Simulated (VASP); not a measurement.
The system is BiF3.

```xyz
4
Lattice="0.0000 2.8927 2.8927 2.8927 0.0000 2.8927 2.8927 2.8927 0.0000" Properties=species:S:1:pos:R:3 pbc="T T T"
Bi    0.0000    0.0000    0.0000
F     2.8927    2.8927    2.8927
F     1.4463    1.4463    1.4463
F     4.3390    4.3390    4.3390
```

```yaml
Program: VASP 6.6.1
Task: relaxation of cell and atoms
Functional: PBE
Dispersion: D3(BJ)
Potentials_or_basis: VASP PAW PBE potentials, release 64 (Bi_d, F)
Cutoff: 600 eV
k_mesh: 8 × 8 × 8
Occupations: gaussian, width 0.02 eV
Spin: no spin polarisation
```

At the start: pressure -2.6 GPa; volume 12.10 Å³/atom.

Problem. Where does the relaxation end?

Solution. Over 3 steps the energy falls by 2.1 meV/atom and the volume is 11.85 Å³/atom (-2.1 %); space group Fm-3m (No. 225, to 0.05 Å).

The path:
```tsv
step	energy change (eV)	largest force (eV/Å)	pressure (GPa)	volume (Å³)
1	0.0000	0.0000	-2.65	48.41
2	-0.0070	0.0000	1.11	47.02
3	-0.0084	0.0000	0.01	47.41
```

Final structure:
```xyz
4
Lattice="0.0000 2.8727 2.8727 2.8727 0.0000 2.8727 2.8727 2.8727 0.0000" Properties=species:S:1:pos:R:3 pbc="T T T"
Bi    0.0000    0.0000    0.0000
F     2.8727    2.8727    2.8727
F     1.4363    1.4363    1.4363
F     4.3090    4.3090    4.3090
```

Timing: the PBE+D3(BJ) cell relaxation behind this (4 atoms in its input) took 71 s of wall time on one MPI rank of Intel Xeon Platinum 8375C (Ice Lake). Command: `mpirun -np 1 vasp_std > vasp.out`. The host was shared, so the time is rough.
